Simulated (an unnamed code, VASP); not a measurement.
# AlSi53C54 (Al_Si) in two plane-wave programs

Wanted: the spread between two codes on one cell, functional and k mesh. Of the first pair: The structure shown is the start of the unnamed-code relaxation below; VASP solves that cell, so the two are compared at the walk's first step.

Program: the unnamed code. Level of theory: plane waves, with VASP 6.6.1 beside it; r2SCAN. Results are calculated unless marked as measured.

## (1) The structure

The cell holds 108 atoms: 53 Si, 54 C and 1 Al. Its edges and angles: a = 9.236 Å, b = 9.236 Å, c = 15.108 Å, α = 90.0°, β = 90.0°, γ = 120.0°. It derives from SiC (SiC (P6_3mc)). Nearest the centre at fractional (0.667, 0.667, 0.500): Al108 at 0.05 Å, C88 at 1.84 Å, C103 at 1.86 Å, C106 at 1.87 Å, C82 at 1.93 Å, Si33 at 3.03 Å, Si27 at 3.06 Å, Si47 at 3.06 Å. The cell carries charge −1.

## (2) the unnamed code: relaxation, r2SCAN

The unnamed code runs on its PAW soft_1 files.

The two programs are compared at the cell with which this relaxation starts, whose forces are those of its first step.

input.yaml

```yaml
crystal:
  lattice:
    - [3.07866498, 0.0, 0.0]
    - [-1.53933249, 2.66620208, 0.0]
    - [0.0, 0.0, 15.1078644]
  atoms:
    - { symbol: Si, position: [0.33333333, 0.66666667, 0.8329854] }
    - { symbol: Si, position: [0.66666667, 0.33333333, 0.3329854] }
    - { symbol: Si, position: [0.66666667, 0.33333333, 0.66650102] }
    - { symbol: Si, position: [0.33333333, 0.66666667, 0.16650102] }
    - { symbol: Si, position: [0.0, 0.0, 0.49972248] }
    - { symbol: Si, position: [0.0, 0.0, 0.99972248] }
    - { symbol: C, position: [0.0, 0.0, 0.87436694] }
    - { symbol: C, position: [0.0, 0.0, 0.37436694] }
    - { symbol: C, position: [0.33333333, 0.66666667, 0.70799668] }
    - { symbol: C, position: [0.66666667, 0.33333333, 0.20799668] }
    - { symbol: C, position: [0.66666667, 0.33333333, 0.54152848] }
    - { symbol: C, position: [0.33333333, 0.66666667, 0.04152848] }
  supercell: [3, 3, 1]
  defects: [{ substitution: { at: 100, symbol: Al } }]
total_charge: -1
basis:
  ecutwfc: 500
  xc_grid: 2
hamiltonian:
  xc: r2scan
  pseudopotentials: { kind: paw, paw: { folder: soft_1 } }
kpoints:
  mp_grid: { grid: [1, 1, 1], shift: [0.25, 0.25, 0.25] }
scf:
  occupations: { method: fixed }
  max_iter: 100
output:
  forces: true
  charged_corrections:
    epsilon: [7.09, 7.09, 7.35]
    static_epsilon: [10.43, 10.43, 10.95]
relax:
  f_tol: 0.02
  max_steps: 80
  random_displacement: { amplitude: 0.05, seed: 4907 }
checkpoint:
  write: "../qm1.relax.run"
  compress: false
  write_wavefunctions: true
  write_every: 100000
```

On the command line:

```sh
$ dft run input.yaml --threads 4 --pin off --max-ram 15073MiB --backend cpu --events-out ev --progress --plain --runs-dir out
```

Numbers of over 12 decimals in the logs are rounded to 6 here.

Log:

```text
Engine: dft, aarch64-unknown-linux-gnu
Pseudopotentials: kind: paw
Pseudopotential: Si, paw, valence charge 4, recommended cutoff 500 eV (meta_gga), soft_1/Si.paw
Pseudopotential: C, paw, valence charge 4, recommended cutoff 500 eV (meta_gga), soft_1/C.paw
Pseudopotential: Al, paw, valence charge 3, recommended cutoff 500 eV (meta_gga), soft_1/Al.paw
Functional definition: r2SCAN
  parameter k0 = 0.174
  parameter k1 = 0.065
  parameter a1 = 4.9479
  exchange = r2scan_x(k0 = k0, k1 = k1, a1 = a1)
  correlation = r2scan_c
Crystal: 108 atoms, lattice volume = 1116.095 Å³
Basis set: ecut = 500 eV, 28399 PW (Γ), exchange–correlation on 144×144×240 points (8 copies of the dense FFT grid, shifted against one another)
Bands: 324, of which v1, the nominal top of the filled ones, is band 216 counted from 1 (215 counted from 0)
Symmetry: 1 space group operations
k-points: 1
Non-local potential: Si, projectors of the file, l = 0: 2, l = 1: 2, l = 2: 1
Non-local potential: C, projectors of the file, l = 0: 2, l = 1: 2, l = 2: 1
Non-local potential: Al, projectors of the file, l = 0: 2, l = 1: 2, l = 2: 1
PAW form: soft (Blöchl's): semilocal exchange-correlation on the pseudo side does not see the compensation charge
PAW frozen core: Si, regenerated for the run's functional (the file was generated under x = pbe(κ = 0.804, μ = 0.219515), c = pbe(β = 0.066725))
PAW frozen core: C, regenerated for the run's functional (the file was generated under x = pbe(κ = 0.804, μ = 0.219515), c = pbe(β = 0.066725))
PAW frozen core: Al, regenerated for the run's functional (the file was generated under x = pbe(κ = 0.804, μ = 0.219515), c = pbe(β = 0.066725))
PAW one-centre angular grid: Si, 302 points (default); XC on 160 Gauss nodes
PAW one-centre angular grid: C, 302 points (default); XC on 219 of its mesh's 2255 points in the sphere
PAW one-centre angular grid: Al, 302 points (default); XC on 160 Gauss nodes
Initial density: superposition of atomic densities (chi_scale 0.1, normalization cell, long waves kept (reshape's long-wave potential 0.05 eV rms))
Initial wavefunctions: pseudopotential atomic-orbital guess
Functional: x = r2scan, c = r2scan; τ floored in thin density (d = 2e-4 eV/Å³)
SCF iter   1: F=—  HF=-48080.612001 eV  |F-HF|=—  |Δ(HF+E_count)|=         —  Δρ=1.32e-1  dr2=2.44e2  dr2_τ=2.78e1  ethr=3.10e-3  ⟨swp⟩=5.0  Hψ=1111  notcnv=0  defer=105
preconditioner: auto → Resta (q_TF=auto, 2.329 Å⁻¹)  ε∞=3.9  [insulator: Δε(μ)=4.275 eV  Ē_g=13.675 eV  n_scr=244 (ndim 8)  ℏωp=23.1 eV  f_vac=0.000  ε∞_Penn≈3.9]
SCF iter   2: F=—  HF=-48020.116016 eV  |F-HF|=—  |Δ(HF+E_count)|=    6.05e1  Δρ=4.88e-2  dr2=2.50e1  dr2_τ=2.77e0  ethr=3.10e-3  ⟨swp⟩=3.0  Hψ=677  notcnv=0  defer=104
SCF iter   3: F=—  HF=-48021.657359 eV  |F-HF|=—  |Δ(HF+E_count)|=    1.54e0  Δρ=1.87e-2  dr2=2.57e0  dr2_τ=8.61e-2  ethr=3.10e-3  ⟨swp⟩=2.0  Hψ=427  notcnv=0  defer=105
SCF iter   4: F=—  HF=-48022.143480 eV  |F-HF|=—  |Δ(HF+E_count)|=   4.86e-1  Δρ=1.70e-3  dr2=2.53e-2  dr2_τ=2.78e-3  ethr=5.96e-4  ⟨swp⟩=3.0  Hψ=550  notcnv=0  defer=106
SCF iter   5: F=—  HF=-48022.146761 eV  |F-HF|=—  |Δ(HF+E_count)|=   3.28e-3  Δρ=4.38e-4  dr2=2.53e-3  dr2_τ=1.72e-4  ethr=5.85e-6  ⟨swp⟩=3.0  Hψ=398  notcnv=0  defer=106
SCF iter   6: F=—  HF=-48022.146750 eV  |F-HF|=—  |Δ(HF+E_count)|=   1.07e-5  Δρ=1.19e-4  dr2=1.87e-4  dr2_τ=1.79e-5  ethr=5.86e-7  ⟨swp⟩=3.0  Hψ=542  notcnv=0  defer=106
SCF iter   7: F=-48022.146768 eV  HF=-48022.146769 eV  |F-HF|=1.10e-6  |Δ(HF+E_count)|=   1.92e-5  Δρ=2.96e-5  dr2=9.15e-6  dr2_τ=8.33e-7  ethr=2.31e-9  ⟨swp⟩=3.0  Hψ=1162  notcnv=0
SCF 1 converged in 7 iterations: F = -48022.146768 eV  dr2 = 9.15e-6
  greatest PAW one-centre occupation: 0.673 electrons in one spin orbital (limit 2), on the C atom at site 70 (counted from 0), in its partial waves of l = 0
relax step   1: F+E_penalty+E_count = -48022.14676838 eV  Δ(F+E_penalty+E_count) = +0.000e0 eV  max|allowed force component| = 3.614e0 eV/Å  Δτ_max = 0.0000 Å  (7 SCF iters, dr2 threshold 1.00e-5 eV, accepted)
Initial density: handed on by an earlier stage of this run
Initial wavefunctions: those handed on with the density
iter 1 solved again at ethr=2.07e-4 eV; its pass at ethr=3.10e-3 eV (dr2=8.96e-1 eV) is discarded
SCF iter   1: F=—  HF=-48025.551428 eV  |F-HF|=—  |Δ(HF+E_count)|=         —  Δρ=7.68e-3  dr2=9.12e-1  dr2_τ=6.90e-1  ethr=2.07e-4  ⟨swp⟩=1.0  Hψ=1140  notcnv=0  defer=103
preconditioner: auto → Resta (q_TF=auto, 2.329 Å⁻¹)  ε∞=4.2  [insulator: Δε(μ)=2.832 eV  Ē_g=12.874 eV  n_scr=244 (ndim 8)  ℏωp=23.1 eV  f_vac=0.000  ε∞_Penn≈4.2]
SCF iter   2: F=—  HF=-48025.443578 eV  |F-HF|=—  |Δ(HF+E_count)|=   1.08e-1  Δρ=3.96e-3  dr2=2.03e-1  dr2_τ=1.73e-3  ethr=2.07e-4  ⟨swp⟩=4.0  Hψ=394  notcnv=0  defer=106
[...]
- { symbol: Si, position: [0.222465, 0.110455, 0.666198] }
    - { symbol: Si, position: [0.111127, 0.221875, 0.166744] }
    - { symbol: Si, position: [-0.000173957, -0.00160022, 0.500414] }
    - { symbol: Si, position: [0.000482291, -0.000708962, 0.999515] }
    - { symbol: C, position: [0.000671449, -0.000965274, 0.874454] }
    - { symbol: C, position: [-0.000646655, -4.2624374353127284e-5, 0.374411] }
    - { symbol: C, position: [0.111335, 0.221624, 0.707987] }
    - { symbol: C, position: [0.222081, 0.110918, 0.207968] }
    - { symbol: C, position: [0.221841, 0.111209, 0.541500] }
    - { symbol: C, position: [0.111393, 0.221683, 0.041635] }
    - { symbol: Si, position: [0.111618, 0.554801, 0.832553] }
    - { symbol: Si, position: [0.222332, 0.444786, 0.333587] }
    - { symbol: Si, position: [0.222710, 0.444265, 0.665950] }
    - { symbol: Si, position: [0.111143, 0.555282, 0.166748] }
    - { symbol: Si, position: [-0.000296239, 0.333351, 0.499915] }
    - { symbol: Si, position: [0.000457108, 0.332608, 0.999613] }
    - { symbol: C, position: [0.000677499, 0.332309, 0.874435] }
    - { symbol: C, position: [-0.000583347, 0.333618, 0.374426] }
    - { symbol: C, position: [0.111360, 0.554917, 0.708010] }
    - { symbol: C, position: [0.222111, 0.444375, 0.208154] }
    - { symbol: C, position: [0.222333, 0.444505, 0.541410] }
    - { symbol: C, position: [0.111407, 0.555008, 0.041637] }
    - { symbol: Si, position: [0.112049, 0.888308, 0.832919] }
    - { symbol: Si, position: [0.221719, 0.777699, 0.333371] }
    - { symbol: Si, position: [0.222489, 0.777841, 0.666244] }
    - { symbol: Si, position: [0.111248, 0.888633, 0.166248] }
    - { symbol: Si, position: [-8.39993330596367e-5, 0.668517, 0.500407] }
    - { symbol: Si, position: [0.000486245, 0.665947, 0.999512] }
    - { symbol: C, position: [0.000685379, 0.665581, 0.874468] }
    - { symbol: C, position: [-0.000631786, 0.667239, 0.374448] }
    - { symbol: C, position: [0.112009, 0.888601, 0.709025] }
    - { symbol: C, position: [0.222094, 0.777825, 0.207985] }
    - { symbol: C, position: [0.221784, 0.777321, 0.541531] }
    - { symbol: C, position: [0.111674, 0.888474, 0.041317] }
    - { symbol: Si, position: [0.444662, 0.220916, 0.832921] }
    - { symbol: Si, position: [0.555317, 0.111314, 0.333365] }
    - { symbol: Si, position: [0.555110, 0.110443, 0.666241] }
    - { symbol: Si, position: [0.444377, 0.221769, 0.166244] }
    - { symbol: Si, position: [0.332940, 0.000118948, 0.500203] }
    - { symbol: Si, position: [0.333791, -0.000735143, 0.999522] }
    - { symbol: C, position: [0.334013, -0.0010157, 0.875016] }
    - { symbol: C, position: [0.332709, 0.000312571, 0.374514] }
    - { symbol: C, position: [0.444336, 0.220912, 0.709027] }
    - { symbol: C, position: [0.555180, 0.110909, 0.207984] }
    - { symbol: C, position: [0.555763, 0.111272, 0.541526] }
    - { symbol: C, position: [0.444617, 0.221423, 0.041316] }
    - { symbol: Si, position: [0.444959, 0.554745, 0.832322] }
    - { symbol: Si, position: [0.555924, 0.446082, 0.332509] }
[...]
- { symbol: Si, position: [0.777696, 0.555334, 0.166402] }
    - { symbol: Si, position: [0.664555, 0.333136, 0.500406] }
    - { symbol: Si, position: [0.667117, 0.332565, 0.999513] }
[...]
- { symbol: C, position: [0.888694, 0.444403, 0.541389] }
    - { symbol: C, position: [0.778119, 0.554971, 0.041352] }
    - { symbol: Si, position: [0.778219, 0.888022, 0.832321] }
    - { symbol: Si, position: [0.886936, 0.777081, 0.332510] }
    - { symbol: Si, position: [0.890204, 0.777982, 0.665484] }
    - { symbol: Si, position: [0.777675, 0.888349, 0.166419] }
    - { symbol: Al, position: [0.666265, 0.666744, 0.499388] }
    - { symbol: Si, position: [0.667136, 0.665932, 0.999413] }
    - { symbol: C, position: [0.667365, 0.665635, 0.874325] }
    - { symbol: C, position: [0.666038, 0.666986, 0.368584] }
    - { symbol: C, position: [0.777968, 0.888159, 0.707982] }
    - { symbol: C, position: [0.889873, 0.778251, 0.207056] }
    - { symbol: C, position: [0.897885, 0.782324, 0.543321] }
    - { symbol: C, position: [0.778112, 0.888408, 0.041362] }
```

Elapsed: 2.9 min, on 4 threads of Arm Neoverse V1, shared host; peak memory 3 GiB.

## (3) VASP: single point, r2SCAN, start cell, pair 1

The same cell, functional and mesh now go to VASP, with its own data sets.

Lines of VASP's logs that name or quote its potential files are left out.

INCAR

```
SYSTEM = AlSi53C54
PREC = Accurate
ENCUT = 580
EDIFF = 1E-06
NELM = 120
ISMEAR = 0
SIGMA = 0.01
LREAL = Auto
ALGO = Normal
METAGGA = R2SCAN
LASPH = .TRUE.
NELECT = 432
NBANDS = 296
LORBIT = 11
LWAVE = .FALSE.
LCHARG = .FALSE.
ISIF = 2
ISYM = 0
GGA_COMPAT = .FALSE.
EFERMI = MIDGAP
LMIXTAU = .TRUE.
NCORE = 2
```

POSCAR

```
AlSi53C54
1.0
    9.2359949282      0.0000000000      0.0000000000
   -4.6179974641      7.9986062370      0.0000000000
    0.0000000000      0.0000000000     15.1078644027
Si C Al
53 54 1
Direct
    0.1172295746      0.2241733056      0.8329541267
    0.2265998242      0.1151106796      0.3308983233
[... 2 atom lines left out ...]
    0.9963288903      0.0022275131      0.4987196601
[... 2 atom lines left out ...]
    0.2190164013      0.4464254014      0.3347943075
    0.2270502441      0.4494738075      0.6678658698
[... 7 atom lines left out ...]
    0.9978394211      0.6614944958      0.5015628813
[... 5 atom lines left out ...]
    0.3358678455      0.9970021027      0.4981882812
[... 2 atom lines left out ...]
    0.5558582365      0.4414560356      0.3356766956
    0.5604739490      0.4449693977      0.6648353951
[... 1 atom line left out ...]
    0.3354769831      0.3301148877      0.4980533846
[... 2 atom lines left out ...]
    0.5546607918      0.7799792633      0.3358325747
    0.5573160800      0.7755323635      0.6639647228
[... 1 atom line left out ...]
    0.3374384210      0.6726343116      0.4990147382
[... 2 atom lines left out ...]
    0.8840175119      0.1104749970      0.3312272249
    0.8905470288      0.1068529910      0.6672152815
[... 1 atom line left out ...]
    0.6675273806      0.0008671511      0.5029896217
[... 2 atom lines left out ...]
    0.8942333883      0.4491871325      0.3318258535
    0.8850532494      0.4430343106      0.6639062102
[... 1 atom line left out ...]
    0.6649466433      0.3343457498      0.4967537304
[... 2 atom lines left out ...]
    0.8898323736      0.7780405505      0.3297162900
    0.8903060115      0.7746463342      0.6687099335
[... 3 atom lines left out ...]
    0.0032080852      0.0061045635      0.3750727998
[... 2 atom lines left out ...]
    0.2263712470      0.1120313932      0.5439012279
[... 5 atom lines left out ...]
    0.2251083747      0.4446279632      0.5386955948
[... 2 atom lines left out ...]
    0.0029944986      0.6642749802      0.3726974806
    0.1125013619      0.8929619472      0.7055173859
[... 1 atom line left out ...]
    0.2183092558      0.7797754778      0.5406241268
[... 3 atom lines left out ...]
    0.4392553749      0.2166892517      0.7075740631
[... 1 atom line left out ...]
    0.5596854333      0.1093016676      0.5407786158
[... 2 atom lines left out ...]
    0.3295062189      0.3296123002      0.3719949326
    0.4413943782      0.5508208392      0.7101168447
    0.5499495101      0.4394058034      0.2074714147
    0.5533545243      0.4406781501      0.5441626812
[... 2 atom lines left out ...]
    0.3289427580      0.6666525194      0.3763090433
    0.4461476606      0.8866090904      0.7105412594
    0.5503405343      0.7733857396      0.2065338897
    0.5596070834      0.7766026750      0.5399401122
[... 2 atom lines left out ...]
    0.6664108085      0.0005969790      0.3776438448
[... 2 atom lines left out ...]
    0.8866589005      0.1132346028      0.5391537005
[... 2 atom lines left out ...]
    0.6636651980      0.3271646237      0.3738337762
    0.7724091943      0.5504744039      0.7088495577
[... 1 atom line left out ...]
    0.8940563827      0.4459184381      0.5397941617
[... 2 atom lines left out ...]
    0.6621028666      0.6626668251      0.3763698726
    0.7734560201      0.8844147081      0.7099247593
    0.8863364378      0.7753438307      0.2109336512
    0.8883046168      0.7795803188      0.5384924555
[... 1 atom line left out ...]
    0.6654924324      0.6712025622      0.4988519753
```

KPOINTS

```
Points of the shifted mesh
1
Reciprocal
 0.2500000000  0.2500000000  0.2500000000 1
```

The projector-augmented-wave data sets are Si, C and Al (PBE family, release 64).

On the command line:

```sh
$ mpirun -np 8 vasp_std
```

Log:

```text
[banner, memory and clock lines left out]
running    8 mpi-ranks, on    1 nodes
[...]
|                                                                             |
|               ----> ADVICE to this user running VASP <----                  |
|                                                                             |
|     You enforced a specific xc type in the INCAR file but a different       |
|     [... a line on the potential file left out ...]
|     I HOPE YOU KNOW WHAT YOU ARE DOING!                                     |
|                                                                             |

 LDA part: xc-table for (None), standard interpolation
 POSCAR, INCAR and KPOINTS ok, starting setup
[...]
entering main loop
       N       E                     dE             d eps       ncg     rms          rms(c)
DAV:   1     0.122565922149E+04    0.12257E+04   -0.21785E+05   592   0.149E+03
DAV:   2    -0.103343227171E+04   -0.22591E+04   -0.21269E+04   728   0.255E+02
DAV:   3    -0.119195589894E+04   -0.15852E+03   -0.15694E+03   728   0.628E+01
DAV:   4    -0.119541946697E+04   -0.34636E+01   -0.34511E+01   736   0.101E+01
DAV:   5    -0.119550325500E+04   -0.83788E-01   -0.83670E-01   720   0.153E+00BRMIX: very serious problems
 the old and the new charge density differ
 old charge density:   431.00000 new  432.00000
    0.678E+01
DAV:   6    -0.108988724819E+04    0.10562E+03   -0.29830E+02   680   0.237E+01    0.378E+01
DAV:   7    -0.103202737796E+04    0.57860E+02   -0.22789E+01   728   0.849E+00    0.150E+01
DAV:   8    -0.108505925592E+04   -0.53032E+02   -0.13682E+01   624   0.764E+00    0.108E+01
DAV:   9    -0.105711194856E+04    0.27947E+02   -0.41012E+00   640   0.432E+00    0.499E+00
[...]
DAV:  25    -0.103207855622E+04   -0.68128E-05   -0.21733E-06   416   0.333E-03    0.376E-02
DAV:  26    -0.103207856358E+04   -0.73558E-05   -0.84671E-06   632   0.465E-03    0.240E-02
DAV:  27    -0.103207856386E+04   -0.28481E-06   -0.54977E-06   624   0.422E-03
   1 F= -.10320786E+04 E0= -.10320786E+04  d E =0.000000E+00
```

Hardware: 8 MPI ranks of Intel Xeon Platinum 8488C (Sapphire Rapids), shared host.

From OUTCAR (step 3):

```text
  FREE ENERGIE OF THE ION-ELECTRON SYSTEM (eV)
  ---------------------------------------------------
  free  energy   TOTEN  =     -1032.0785638645 eV

  energy  without entropy=    -1032.0785638645  energy(sigma->0) =    -1032.07856386
```

The run ends at a pressure of 2.56 GPa, with forces up to 4.5 eV/Å.

## (4) Side by side

Known differences besides the potentials themselves: VASP keeps PBE cores, the unnamed code makes them for the functional; fixed occupations in the unnamed code, narrow Gaussian smearing in VASP; the cutoff is 500 eV in the unnamed code and 580 eV in VASP (PREC = Accurate, projectors in real space). Total energies have different zeros and are not compared.

Forces on 9 of the 108 atoms, those with the largest forces and the largest differences (eV/Å; atoms numbered as in POSCAR):

```csv
atom,"unnamed code x, y, z","VASP x, y, z"
Si17,"-1.023, 1.980, -1.037","-1.019, 1.970, -1.031"
Si19,"1.735, -0.292, -1.493","1.722, -0.290, -1.484"
Si43,"2.075, -0.974, 0.007","2.064, -0.964, 0.003"
Si50,"-0.827, -0.283, 2.834","-0.826, -0.287, 2.814"
C88,"-3.614, 1.966, 1.751","-3.616, 1.969, 1.750"
C103,"0.407, 0.563, -3.460","0.408, 0.562, -3.450"
C105,"0.373, 0.931, -2.234","0.372, 0.928, -2.221"
C106,"2.085, 0.492, 2.018","2.079, 0.488, 2.012"
Al108,"1.635, -1.755, 0.308","1.637, -1.766, 0.314"
```

The forces differ by 4.3 meV/Å r.m.s., which is 0.5 % of the r.m.s. force of 0.953 eV/Å (both taken over all components). VASP's last cycles still show a density residual of 2e-03, so its state may not be settled. The cell carries a charge of -1 e against a uniform background, so its pressure also hangs on how the neutralising background is counted, and in a defect's cell a gap may be the spacing between its levels.

## (5) the unnamed code: relaxation, r2SCAN

This run makes the geometry at which the two programs are then compared.

The structure compared here is the end of the unnamed-code relaxation.

This is the run of step 2 again, met here at its other cell.

(Part 1 of 2 ends here.)

[Lines on the potential files, build, host, timing and source positions are cut from VASP's logs without a mark.]

[Logs are printed without paths, hosts, clocks, repeated set-up lines and the standing remarks that a program may print on its own settings, such as how far it seeks lower states.]

[Hosts, paths, dates, database ids (printed as entryN), source tags and the programs' standing remarks are cut or masked in the printed files.]

[VASP runs that did not converge can be left out without a line of their own.]
